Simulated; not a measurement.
The system is CrBr2.

```
Br Cr
1.0
     3.74467   -1.83106    0.00000
     3.74467    1.83106    0.00000
    -0.72685    0.00000    6.46595
Br Cr
2 1
Direct
  0.35423 0.35423 0.76677
  0.64577 0.64577 0.23323
  0.00000 0.00000 0.00000
```

The cell is a database's computed one.

Base run:

| Item | Value |
| --- | --- |
| Program | unnamed code |
| Functional | r2SCAN |
| Potentials or basis | all-electron LAPW, scalar-relativistic |
| Cutoff | 250 eV |
| Density cutoff | 999 eV |
| Basis error allowed | 0.002 eV/atom |
| k mesh | 8 × 8 × 4 |
| Occupations | fermi-dirac, width 0.05 eV |
| Spin | collinear spin, ferromagnetic start |
| Starting moments | [0.0, 0.0, 3.0] μB |

Its results: band gap on the k mesh 1.12 eV, indirect (least direct gap 1.30 eV); pressure -0.7 GPa; net moment 4.00 μB per cell; site moments Br -0.02; Cr +3.75 μB; largest force 0.101 eV/Å.

After a change of settings the same cell gave: band gap on the k mesh 0.43 eV, indirect (least direct gap 0.64 eV); pressure -2.4 GPa; net moment 4.00 μB per cell; site moments Br -0.02; Cr +3.69 μB; largest force 0.396 eV/Å. Which change was it?
A. functional from r2SCAN to LDA
B. functional from r2SCAN to PBEsol
C. functional from r2SCAN to PBEsol; hubbard terms from none to Cr d U = 6 eV

B.

r2SCAN gives the wider gap, since meta-GGAs in the generalised Kohn-Sham scheme recover part of the derivative discontinuity.

Caveats: this functional lacks dispersion, which binds the layers, so the pressure and a relaxed spacing across them are unreliable (some runs).

Not every run made on this cell is shown here.

Time and hardware: 12 timed runs behind this (inputs of 3 atoms) took 23 s to 2.8 min of wall time each (median 51 s), on 4 threads of various AMD EPYC and Arm Neoverse processors. For example: PBEsol single point, 32 s; LDA band structure, 39 s; PBEsol band structure (5 runs), 23 to 64 s each; r2SCAN band structure, 57 s. The times give a sense of scale, and aren't a controlled comparison. The hosts were shared with other jobs. The program was a development build.
